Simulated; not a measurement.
Is this ZrH2 structure a true minimum?

It was relaxed at this level from a Materials Project cell.

Computed with DFT PBE, scalar-relativistic, plane waves, PAW. Settings: cutoff 420 eV, Γ-centred mesh 16×16×16 on the computed 3-atom cell, Gaussian smearing of 0.10 eV; no spin polarisation.

The cell below (3 atoms, space group Fm-3m (No. 225)) is relaxed within its symmetry.

```cif
data_structure
_symmetry_space_group_name_H-M 'P 1'
_symmetry_Int_Tables_number 1
_cell_length_a 3.3998
_cell_length_b 3.3998
_cell_length_c 3.3998
_cell_angle_alpha 60.000
_cell_angle_beta 60.000
_cell_angle_gamma 60.000
_cell_volume 27.79
loop_
_atom_site_label
_atom_site_type_symbol
_atom_site_fract_x
_atom_site_fract_y
_atom_site_fract_z
_atom_site_occupancy
Zr1 Zr 0.00000 0.00000 0.00000 1
H1 H 0.75000 0.75000 0.75000 1
H2 H 0.25000 0.25000 0.25000 1
```

For the test a repeat of it with 6 atoms (edges 3.40, 3.40, 5.89 Å) was strained at random (σ = 1.5 % a component), the atoms were moved at random (σ = 0.15 Å), and all was relaxed again on a coarse 8×8×8 mesh (in the run’s order of axes) with 0.20 eV smearing, with no symmetry imposed.

Task: Is the structure stable against such a distortion?

Result: It doesn't return. The energy falls by 9 meV/atom on that mesh, the volume changes by -0.6 %, and the end has space group I4/mmm (No. 139) at a loose tolerance. Relaxed again on an 18×18×18 mesh with 0.10 eV smearing, the new structure lies 9 meV/atom below the first (mesh in the axes of the run's cell; the cell below is made exact in the group named). Space group I4/mmm (No. 139), tetragonal, a = 3.537 Å, c = 4.412 Å. Zr has 8 H at 2.08 Å; H has 4 Zr at 2.08 Å, 2 H at 2.21 Å and 4 H at 2.50 Å.

```
CELL_PARAMETERS angstrom
-1.76826 1.76826 2.20588
1.76826 -1.76826 2.20588
1.76826 1.76826 -2.20588
ATOMIC_POSITIONS crystal
Zr 0.00000 0.00000 0.00000
H 0.75000 0.25000 0.50000
H 0.25000 0.75000 0.50000
```

Wall times, where recorded: PBE single point (6 atoms), 3.7 s; PBE cell relaxation (3 runs, 3 to 6 atoms), 14 s to 5.9 min each. They ran on one thread of Intel Xeon Platinum 8259CL (Skylake/Cascade Lake). Launch command: `dft run input.yaml --threads 1 --pin off --max-ram 2560MiB --backend cpu --events-out ev --progress --plain --runs-dir out`. This isn't a like-for-like benchmark. The hosts were shared, so the times are rough. The program was a development build.
